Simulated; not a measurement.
AgI: stiffness from a series of strains

```
CELL_PARAMETERS angstrom
0.00000 3.03350 3.03350
3.03350 0.00000 3.03350
3.03350 3.03350 0.00000
ATOMIC_POSITIONS crystal
Ag 0.00000 0.00000 0.00000
I 0.50000 0.50000 0.50000
```

Atoms are numbered in the order listed.

The cell is COD entry 1509386, as deposited and not checked against the literature; nothing was relaxed.

Spin–orbit coupling is left out, though it moves levels of the heavy atoms by tenths of an eV or more.

Theory: DFT, PBEsol, all-electron LAPW, scalar-relativistic.

Settings: a Γ-centred 8×8×8 k mesh, Fermi–Dirac smearing of 0.02 eV, basis error target 0.25 meV/atom, no spin polarisation.

The strain is applied along the Cartesian axes of the cell as listed (the other components stay zero). Fractional coordinates are held (clamped ions).

σ is the change of stress from the unstrained cell, whose pressure is -1.70 GPa (positive in compression); in σ tension is positive, so slopes are stress–strain coefficients at that pressure.

Only quantities that a quadratic follows smoothly over the whole series are listed; rougher ones are left out.

```
εxx = εyy  σzz (GPa)  σxx (GPa)
  -0.0300      -1.86      -3.30
  -0.0200      -1.21      -2.01
   0.0000       0.00       0.00
   0.0100       0.55       0.76
   0.0200       1.07       1.40
   0.0300       1.56       1.91
```

Fit the series and read off the stiffness at zero strain.

Least-squares fits y = p0 + p1 x + p2 x² to the rows give σzz (GPa): p1 = 57, p2 = -160; σxx (GPa): p1 = 86.3, p2 = -760. So 2 C12 = 57 GPa and C11 + C12 = 86 GPa.

One run, at εxx = εyy = -0.0100, is withheld. Predict its row.

The fits give -0.59, -0.95; the run gave -0.59, -0.92.

Time and hardware: 7 timed runs behind this (inputs of 2 atoms) took 18 to 46 s of wall time each (median 23 s), on one thread of various Arm Neoverse and Intel Xeon processors. Launch command: `dft run input.yaml --threads 1 --pin off --max-ram 3072MiB --backend cpu --events-out ev --progress --plain --runs-dir out`. The hosts were shared, and the program was a development build.
